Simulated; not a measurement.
**Generalised stacking fault in SiW3**

Level of theory: DFT PBEsol, scalar-relativistic, plane waves, PAW. Cutoff 420 eV, Γ-centred 11×11×4 k-points, Gaussian smearing of 0.15 eV. Spin–orbit coupling is left out, which can shift energies with elements as heavy as these. No spin polarisation. Energies are free energies at this smearing, counted from the undisturbed cell; pressure is positive in compression.

Reference structure (relaxed at this level; with this scan's settings it stands at 0.1 GPa; it needn't be the usual structure):

```
Si W
1.0
    -2.57720    2.57720   -2.57720
    -2.57720   -2.57720    2.57720
     0.00000   10.30878   10.30878
Si W
4 12
Direct
  0.50000 0.50000 0.18750
  0.00000 0.00000 0.43750
  0.50000 0.50000 0.68750
  0.00000 0.00000 0.93750
  0.75000 0.25000 0.06250
  0.25000 0.75000 0.31250
  0.75000 0.25000 0.56250
  0.25000 0.75000 0.81250
  0.25000 0.75000 0.06250
  0.75000 0.25000 0.31250
  0.25000 0.75000 0.56250
  0.75000 0.25000 0.81250
  0.50000 0.50000 0.93750
  0.00000 0.00000 0.18750
  0.50000 0.50000 0.43750
  0.00000 0.00000 0.68750
```

The cut lies on the cell's a–b face, a (0 1 1) plane (indices in the standard cell, whose axes needn't be the Cartesian ones shown) of area 18.79 Å², between layers 1.82 Å apart. Vector c is tilted by f times 1·a − 1·b (length 7.289 Å) with the atoms' Cartesian places fixed: one unrelaxed fault a cell. The cell is metallic on the mesh throughout.

| f | γ (mJ/m²) | shear traction, the slope of γ along the slip (GPa) |
| --- | --- | --- |
| 0.0000 | 0 | 0.0 |
| 0.1667 | 5678 | 87.1 |
| 0.3333 | ? | ? |
| 0.5000 | -633 | 0.0 |

Problem. Give the withheld values.

Solution. γ (mJ/m²) at f = 0.3333: 5649; shear traction, the slope of γ along the slip (GPa) at f = 0.3333: -89.8.

Cost: 4 runs of about 19 core-minutes in all, on Intel Xeon Platinum 8259CL (Skylake/Cascade Lake) (shared hosts).